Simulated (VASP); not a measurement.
A run of VASP 6.6.1:

INCAR

```
ALGO = Normal ; EDIFF = 1E-6
EDIFFG = -0.002 ; ENCUT = 600
IBRION = 2 ; ISIF = 3
ISMEAR = 0 ; LASPH = True
LCHARG = False ; LREAL = False
LWAVE = False ; NELM = 100
NSW = 100 ; PREC = Accurate
SIGMA = 0.02
```

Contents of KPOINTS:

```
k-points
0
Gamma
  9 9 4
```

POSCAR

```
GaP
1.0
    3.8417188846      0.0000000000      0.0000000000
   -1.9208594423      3.3270261483      0.0000000000
    0.0000000000      0.0000000000      6.3329327300
Ga P
2 2
Direct
    0.6666666700      0.3333333300      0.5000544900
    0.3333333300      0.6666666700      0.0000544900
    0.6666666700      0.3333333300      0.8739455100
    0.3333333300      0.6666666700      0.3739455100
```

Potentials or basis: VASP PAW LDA potentials, release 64 (Ga_d, P).

Launch:

```bash
$ cat potpaw_LDA.64/Ga_d/POTCAR potpaw_LDA.64/P/POTCAR > POTCAR
$ mpirun -np 1 vasp_std > vasp.out
```

Hardware: 1 thread of Intel(R) Xeon(R) Platinum 8488C (Sapphire Rapids) (shared host).

Task: Estimate the wall time of this run.

Result: It took 4.1 min on 1 thread of Intel(R) Xeon(R) Platinum 8488C (Sapphire Rapids), with other jobs on the host, peak memory 0.23 GiB. Counts: scf iterations 52, k points 36, ion steps 9.
